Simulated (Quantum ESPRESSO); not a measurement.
# GaBi (F-43m) in Quantum ESPRESSO: reference runs

Aim: a first look at GaBi with PBE, on the cell as given and on a disturbed one.

Program: Quantum ESPRESSO 7.5. These are calculated values, not measurements. Logs are shortened: lines on timing, memory, paths and dates and some standing lists are left out, and cuts for length are marked.

## (1) The crystal as given

Symmetry: F-43m, No. 216, cubic system. The conventional cell has a = 6.365 Å, b = 6.365 Å, c = 6.365 Å, α = 90.00°, β = 90.00°, γ = 90.00°. Bi (site symmetry -43m) has 4 Ga at 2.76 Å as nearest neighbours. Around Ga (site symmetry -43m) lie 4 Bi at 2.76 Å.

The cell comes from a database or a generator and needn't be the stable form of this composition.

## (2) Single point, PBE

Contents of pw.in:

```
&CONTROL
  calculation = 'scf'
  prefix = 'pwscf'
  outdir = './tmp'
  pseudo_dir = './pseudo'
  tprnfor = .true.
  tstress = .true.
  disk_io = 'nowf'
/
&SYSTEM
  ibrav = 0
  nat = 2
  ntyp = 2
  ecutwfc = 70
  ecutrho = 560
  nbnd = 21
  occupations = 'smearing'
  smearing = 'fd'
  degauss = 0.00367493
/
&ELECTRONS
  conv_thr = 4d-10
  electron_maxstep = 120
  mixing_beta = 0.5
/
ATOMIC_SPECIES
Bi   208.9804 Bi_pbe_v1.uspp.F.UPF
Ga    69.7230 Ga.pbe-dn-kjpaw_psl.1.0.0.UPF
CELL_PARAMETERS angstrom
   0.0000000000    3.1826642500    3.1826642500
   3.1826642500    0.0000000000    3.1826642500
   3.1826642500    3.1826642500    0.0000000000
ATOMIC_POSITIONS crystal
Bi     0.0000000000    0.0000000000    0.0000000000
Ga     0.7500000000    0.7500000000    0.7500000000
K_POINTS automatic
7 7 7 0 0 0
```

Potentials or basis: SSSP 1.3 efficiency PBE.

The run is started by

```
OMP_NUM_THREADS=1 pw.x -in pw.in > pw.out
```

pw.out:

```text
This program is part of the open-source Quantum ESPRESSO suite
     for quantum simulation of materials; please cite
         "P. Giannozzi et al., J. Phys.:Condens. Matter 21 395502 (2009);
         "P. Giannozzi et al., J. Phys.:Condens. Matter 29 465901 (2017);
         "P. Giannozzi et al., J. Chem. Phys. 152 154105 (2020);
     in publications or presentations arising from this work. More details at

     file Ga.pbe-dn-kjpaw_psl.1.0.0.UPF: wavefunction(s)  4S renormalized
     Message from routine setup:
     using ibrav=0 with symmetry is DISCOURAGED, use correct ibrav instead

     G-vector sticks info
     --------------------
     sticks:   dense  smooth     PW     G-vecs:    dense   smooth      PW
     Sum        2791    1393    409                97541    34333    5329

     Using Slab Decomposition

     bravais-lattice index     =            0
     lattice parameter (alat)  =       8.5056  a.u.
     unit-cell volume          =     435.1100 (a.u.)^3
     number of atoms/cell      =            2
     number of atomic types    =            2
     number of electrons       =        28.00
     number of Kohn-Sham states=           21
     kinetic-energy cutoff     =      70.0000  Ry
     charge density cutoff     =     560.0000  Ry
     scf convergence threshold =      4.0E-10
     mixing beta               =       0.5000
     number of iterations used =            8  plain     mixing
     Exchange-correlation= SLA  PW   PBX  PBC
                           (   1   4   3   4   0   0   0)

     celldm(1)=   8.505595  celldm(2)=   0.000000  celldm(3)=   0.000000
     celldm(4)=   0.000000  celldm(5)=   0.000000  celldm(6)=   0.000000

     crystal axes: (cart. coord. in units of alat)
               a(1) = (   0.000000   0.707107   0.707107 )
               a(2) = (   0.707107   0.000000   0.707107 )
               a(3) = (   0.707107   0.707107   0.000000 )

     reciprocal axes: (cart. coord. in units 2 pi/alat)
               b(1) = ( -0.707107  0.707107  0.707107 )
               b(2) = (  0.707107 -0.707107  0.707107 )
               b(3) = (  0.707107  0.707107 -0.707107 )

     PseudoPot. # 1 for Bi read from file:
     Bi_pbe_v1.uspp.F.UPF
     Pseudo is Ultrasoft + core correction, Zval = 15.0
     Generated by new atomic code, or converted to UPF format
     Using radial grid of  899 points,  6 beta functions with:
                l(1) =   0
                l(2) =   0
                l(3) =   1
                l(4) =   1
                l(5) =   2
                l(6) =   2
     Q(r) pseudized with  6 coefficients,  rinner =    1.000   1.000   1.000
                                                       1.000   1.000

     PseudoPot. # 2 for Ga read from file:
     Ga.pbe-dn-kjpaw_psl.1.0.0.UPF
     Pseudo is Projector augmented-wave + core cor, Zval = 13.0
     Generated using "atomic" code by A. Dal Corso  v.5.1
     Shape of augmentation charge: PSQ
     Using radial grid of 1205 points,  6 beta functions with:
                l(1) =   0
                l(2) =   0
                l(3) =   1
                l(4) =   1
                l(5) =   2
                l(6) =   2
     Q(r) pseudized with 0 coefficients

     atomic species   valence    mass     pseudopotential
     Bi               15.00   208.98040     Bi( 1.00)
     Ga               13.00    69.72300     Ga( 1.00)

     24 Sym. Ops. (no inversion) found

   Cartesian axes

     site n.     atom                  positions (alat units)
         1        Bi     tau(   1) = (   0.0000000   0.0000000   0.0000000  )
         2        Ga     tau(   2) = (   1.0606602   1.0606602   1.0606602  )

     number of k points=    20  Fermi-Dirac smearing, width (Ry)=  0.0037
                       cart. coord. in units 2pi/alat
        k(    1) = (   0.0000000   0.0000000   0.0000000), wk =   0.0058309
        k(    2) = (   0.1010153   0.1010153  -0.1010153), wk =   0.0466472
        k(    3) = (   0.2020305   0.2020305  -0.2020305), wk =   0.0466472
        k(    4) = (   0.3030458   0.3030458  -0.3030458), wk =   0.0466472
        k(    5) = (   0.2020305  -0.0000000   0.0000000), wk =   0.0349854
        k(    6) = (   0.3030458   0.1010153  -0.1010153), wk =   0.1399417
        k(    7) = (   0.4040610   0.2020305  -0.2020305), wk =   0.1399417
        k(    8) = (  -0.2020305  -0.4040610   0.4040610), wk =   0.1399417
        k(    9) = (  -0.1010153  -0.3030458   0.3030458), wk =   0.1399417
        k(   10) = (  -0.0000000  -0.2020305   0.2020305), wk =   0.0699708
        k(   11) = (   0.4040610  -0.0000000   0.0000000), wk =   0.0349854
        k(   12) = (   0.5050763   0.1010153  -0.1010153), wk =   0.1399417
        k(   13) = (  -0.1010153  -0.5050763   0.5050763), wk =   0.1399417
        k(   14) = (   0.0000000  -0.4040610   0.4040610), wk =   0.0699708
        k(   15) = (   0.6060915  -0.0000000   0.0000000), wk =   0.0349854
        k(   16) = (  -0.0000000  -0.6060915   0.6060915), wk =   0.0699708
        k(   17) = (   0.4040610   0.2020305   0.0000000), wk =   0.1399417
        k(   18) = (  -0.2020305  -0.4040610   0.6060915), wk =   0.2798834
        k(   19) = (  -0.1010153  -0.5050763   0.7071068), wk =   0.1399417
        k(   20) = (   0.0000000  -0.4040610   0.6060915), wk =   0.1399417

     Dense  grid:    97541 G-vectors     FFT dimensions: (  72,  72,  72)

     Smooth grid:    34333 G-vectors     FFT dimensions: (  45,  45,  45)

     Initial potential from superposition of free atoms

     starting charge      26.9970, renormalised to      28.0000

     negative rho (up, down):  4.313E-02 0.000E+00
     Starting wfcs are   18 randomized atomic wfcs +    3 random wfcs

     Self-consistent Calculation

     iteration #  1     ecut=    70.00 Ry     beta= 0.50
     Davidson diagonalization with overlap
     ethr =  1.00E-02,  avg # of iterations =  6.1

     negative rho (up, down):  4.267E-02 0.000E+00

     total energy              =    -463.06507298 Ry
     estimated scf accuracy    <       0.59210389 Ry

     iteration #  2     ecut=    70.00 Ry     beta= 0.50
     Davidson diagonalization with overlap
     ethr =  2.11E-03,  avg # of iterations =  2.0

     negative rho (up, down):  4.339E-02 0.000E+00

     total energy              =    -463.17492787 Ry
     estimated scf accuracy    <       0.01747474 Ry

     iteration #  3     ecut=    70.00 Ry     beta= 0.50
     Davidson diagonalization with overlap
     ethr =  6.24E-05,  avg # of iterations =  8.8

     negative rho (up, down):  4.381E-02 0.000E+00

     total energy              =    -463.19613598 Ry
     estimated scf accuracy    <       0.00323502 Ry

     iteration #  4     ecut=    70.00 Ry     beta= 0.50
     Davidson diagonalization with overlap
     ethr =  1.16E-05,  avg # of iterations =  7.4

     negative rho (up, down):  4.426E-02 0.000E+00

     total energy              =    -463.19825689 Ry
     estimated scf accuracy    <       0.00166749 Ry

     iteration #  5     ecut=    70.00 Ry     beta= 0.50
     Davidson diagonalization with overlap
     ethr =  5.96E-06,  avg # of iterations =  5.0

     negative rho (up, down):  4.444E-02 0.000E+00

     total energy              =    -463.19847375 Ry
     estimated scf accuracy    <       0.00007553 Ry

     iteration #  6     ecut=    70.00 Ry     beta= 0.50
     Davidson diagonalization with overlap
     ethr =  2.70E-07,  avg # of iterations =  8.1

     negative rho (up, down):  4.447E-02 0.000E+00

     total energy              =    -463.19858955 Ry
     estimated scf accuracy    <       0.00001688 Ry

     iteration #  7     ecut=    70.00 Ry     beta= 0.50
     Davidson diagonalization with overlap
     ethr =  6.03E-08,  avg # of iterations =  4.4

     negative rho (up, down):  4.447E-02 0.000E+00

     total energy              =    -463.19859259 Ry
     estimated scf accuracy    <       0.00000059 Ry

     iteration #  8     ecut=    70.00 Ry     beta= 0.50
     Davidson diagonalization with overlap
     ethr =  2.10E-09,  avg # of iterations =  8.0

     negative rho (up, down):  4.447E-02 0.000E+00

     total energy              =    -463.19859381 Ry
     estimated scf accuracy    <       0.00000003 Ry

     iteration #  9     ecut=    70.00 Ry     beta= 0.50
     Davidson diagonalization with overlap
     ethr =  1.14E-10,  avg # of iterations =  5.8

     negative rho (up, down):  4.447E-02 0.000E+00

     total energy              =    -463.19859384 Ry
     estimated scf accuracy    <          2.0E-09 Ry

     iteration # 10     ecut=    70.00 Ry     beta= 0.50
     Davidson diagonalization with overlap
     ethr =  7.11E-12,  avg # of iterations =  6.4

     negative rho (up, down):  4.447E-02 0.000E+00

     total energy              =    -463.19859385 Ry
     estimated scf accuracy    <          7.4E-10 Ry

     iteration # 11     ecut=    70.00 Ry     beta= 0.50
     Davidson diagonalization with overlap
     ethr =  2.65E-12,  avg # of iterations =  3.0

     negative rho (up, down):  4.447E-02 0.000E+00

     End of self-consistent calculation

          k = 0.0000 0.0000 0.0000 (  4285 PWs)   bands (ev):

   -15.0356 -15.0356 -15.0356 -15.0023 -15.0023  -7.4579  -7.4579  -7.4579
    -7.4215  -7.4215  -4.5986   5.7691   7.6720   7.6720   7.6720  10.3506
    10.3506  10.3506  12.6153  16.4064  16.4064

          k = 0.1010 0.1010-0.1010 (  4318 PWs)   bands (ev):

   -15.0355 -15.0343 -15.0343 -15.0020 -15.0020  -7.4656  -7.4560  -7.4560
    -7.4219  -7.4219  -4.4320   4.5183   7.3727   7.3727   7.9079  10.7485
    10.7485  10.8753  13.6972  15.3263  15.3263

          k = 0.2020 0.2020-0.2020 (  4299 PWs)   bands (ev):

   -15.0352 -15.0317 -15.0317 -15.0010 -15.0010  -7.4822  -7.4521  -7.4521
    -7.4227  -7.4227  -3.9930   2.7334   6.8919   6.8919   7.5892  11.2616
    11.2616  12.6805  14.1551  15.3124  15.3124

          k = 0.3030 0.3030-0.3030 (  4335 PWs)   bands (ev):

   -15.0351 -15.0299 -15.0299 -14.9998 -14.9998  -7.4947  -7.4492  -7.4492
    -7.4231  -7.4231  -3.5339   1.5239   6.6002   6.6002   7.3172  11.3606
    11.3606  13.7418  15.1125  16.5198  16.5198

          k = 0.2020-0.0000 0.0000 (  4324 PWs)   bands (ev):

   -15.0372 -15.0329 -15.0329 -15.0031 -15.0008  -7.4702  -7.4541  -7.4541
    -7.4227  -7.4219  -4.3758   4.3597   6.8969   6.8969   8.9045   9.6612
    11.4463  11.4463  13.9028  14.2221  16.6307

          k = 0.3030 0.1010-0.1010 (  4313 PWs)   bands (ev):

   -15.0375 -15.0306 -15.0301 -15.0032 -14.9993  -7.4837  -7.4507  -7.4499
    -7.4240  -7.4225  -4.0228   3.0423   6.1929   6.4100   9.0522  10.0189
    12.1609  12.1827  14.2141  15.3564  16.3437

          k = 0.4041 0.2020-0.2020 (  4300 PWs)   bands (ev):

   -15.0361 -15.0295 -15.0282 -15.0020 -14.9985  -7.4965  -7.4480  -7.4469
    -7.4242  -7.4231  -3.5442   1.7728   5.5223   6.2021   8.7640  10.8604
    12.2017  12.8643  15.1657  16.4094  17.1200

          k =-0.2020-0.4041 0.4041 (  4319 PWs)   bands (ev):

   -15.0345 -15.0297 -15.0282 -15.0004 -14.9994  -7.5001  -7.4471  -7.4468
    -7.4236  -7.4234  -3.3597   1.3771   5.2039   6.3389   8.6193  11.1657
    11.9053  14.1052  15.4358  15.8107  16.2669

          k =-0.1010-0.3030 0.3030 (  4299 PWs)   bands (ev):

   -15.0347 -15.0303 -15.0301 -15.0013 -14.9998  -7.4919  -7.4502  -7.4478
    -7.4234  -7.4232  -3.7032   2.1476   5.3456   6.7710   8.6855  11.3848
    11.4993  12.7849  14.7979  15.1723  17.1746

          k =-0.0000-0.2020 0.2020 (  4321 PWs)   bands (ev):

   -15.0356 -15.0329 -15.0318 -15.0023 -15.0006  -7.4769  -7.4542  -7.4515
    -7.4227  -7.4226  -4.1718   3.4795   6.0924   7.2861   8.6155  10.8024
    10.8884  12.0599  14.5157  14.7833  15.3292

          k = 0.4041-0.0000 0.0000 (  4308 PWs)   bands (ev):

   -15.0407 -15.0269 -15.0269 -15.0049 -14.9973  -7.4943  -7.4453  -7.4453
    -7.4269  -7.4229  -3.7769   2.5287   5.8803   5.8803   8.6850   9.6457
    13.3813  13.3813  13.8968  16.5494  17.3001

          k = 0.5051 0.1010-0.1010 (  4314 PWs)   bands (ev):

   -15.0406 -15.0253 -15.0246 -15.0049 -14.9963  -7.5043  -7.4428  -7.4419
    -7.4276  -7.4234  -3.3711   1.6791   5.1166   5.6340   8.8991   9.9139
    13.0448  13.8391  16.1944  17.1167  17.8285

          k =-0.1010-0.5051 0.5051 (  4306 PWs)   bands (ev):

   -15.0373 -15.0268 -15.0246 -15.0032 -14.9973  -7.5079  -7.4433  -7.4422
    -7.4256  -7.4238  -3.1177   1.2533   4.3940   5.7597   8.9557  11.6210
    12.8068  13.4327  15.1356  16.4637  17.8214

          k = 0.0000-0.4041 0.4041 (  4307 PWs)   bands (ev):

   -15.0340 -15.0298 -15.0269 -15.0009 -14.9997  -7.5028  -7.4458  -7.4447
    -7.4241  -7.4239  -3.3015   1.5482   4.3703   6.2142   9.1092  12.3677
    12.5139  12.5628  14.8034  15.0518  17.9543

          k = 0.6061-0.0000 0.0000 (  4296 PWs)   bands (ev):

   -15.0436 -15.0221 -15.0221 -15.0065 -14.9945  -7.5114  -7.4381  -7.4381
    -7.4309  -7.4237  -3.1095   1.2166   5.3082   5.3082   8.4687   8.9001
    15.2668  15.2668  15.9031  17.8628  18.3326

          k =-0.0000-0.6061 0.6061 (  4296 PWs)   bands (ev):

   -15.0420 -15.0228 -15.0221 -15.0058 -14.9950  -7.5127  -7.4396  -7.4382
    -7.4289  -7.4238  -2.9838   1.0520   4.7301   5.3553   8.6958   9.6522
    14.5826  15.0037  15.8858  17.3687  18.1068

          k = 0.4041 0.2020 0.0000 (  4312 PWs)   bands (ev):

   -15.0376 -15.0289 -15.0272 -15.0033 -14.9981  -7.4959  -7.4474  -7.4456
    -7.4251  -7.4231  -3.6362   2.1662   5.1446   6.1455   9.6597  10.1113
    11.9363  13.1026  15.0783  16.2998  17.0966

          k =-0.2020-0.4041 0.6061 (  4292 PWs)   bands (ev):

   -15.0352 -15.0299 -15.0250 -15.0023 -14.9982  -7.5045  -7.4448  -7.4440
    -7.4247  -7.4238  -3.2456   1.4250   4.5970   5.7648   9.6684  10.9410
    12.3159  13.4633  15.1257  16.5212  17.2389

          k =-0.1010-0.5051 0.7071 (  4287 PWs)   bands (ev):

   -15.0397 -15.0259 -15.0221 -15.0048 -14.9960  -7.5102  -7.4413  -7.4401
    -7.4273  -7.4239  -3.0740   1.2242   4.7544   5.1294   9.6970   9.8730
    12.8573  14.5076  16.3578  16.9595  18.4047

          k = 0.0000-0.4041 0.6061 (  4296 PWs)   bands (ev):

   -15.0358 -15.0294 -15.0222 -15.0034 -14.9973  -7.5102  -7.4424  -7.4411
    -7.4255  -7.4243  -3.0127   1.1689   4.3371   5.1930   9.9380  11.6434
    12.4022  12.6903  15.7906  16.9164  18.5260

     the Fermi energy is     7.4187 ev

!    total energy              =    -463.19859385 Ry
     estimated scf accuracy    <          2.5E-11 Ry
     smearing contrib. (-TS)   =      -0.00035581 Ry
     internal energy E=F+TS    =    -463.19823804 Ry

     The total energy is F=E-TS. E is the sum of the following terms:
     one-electron contribution =    -188.07456415 Ry
     hartree contribution      =     114.87669899 Ry
     xc contribution           =    -102.74921343 Ry
     ewald contribution        =    -176.17746144 Ry
     one-center paw contrib.   =    -111.07369802 Ry

     convergence has been achieved in  11 iterations

     negative rho (up, down):  4.447E-02 0.000E+00

     Forces acting on atoms (cartesian axes, Ry/au):

     atom    1 type  1   force =     0.00000000   -0.00000000   -0.00000000
     atom    2 type  2   force =     0.00000000    0.00000000   -0.00000000

     Total force =     0.000000     Total SCF correction =     0.000000

     Computing stress (Cartesian axis) and pressure

     negative rho (up, down):  4.447E-02 0.000E+00
          total   stress  (Ry/bohr**3)                   (kbar)     P=       15.82
   0.00010757   0.00000000   0.00000000           15.82        0.00        0.00
   0.00000000   0.00010757   0.00000000            0.00       15.82        0.00
   0.00000000   0.00000000   0.00010757            0.00        0.00       15.82

=------------------------------------------------------------------------------=
   JOB DONE.
=------------------------------------------------------------------------------=
```

Wall time 72 s (1 thread of Arm Neoverse V1, shared host); peak memory 0.41 GiB.

What came out:

- Free energy: -6302.1379 eV
- Pressure: 1.6 GPa
- Band gap on the k mesh: none (metal or under the smearing width)

Caveat: spin-orbit coupling is left out, which moves the levels of the heavy elements.

(Continued in part 2 of 2.)
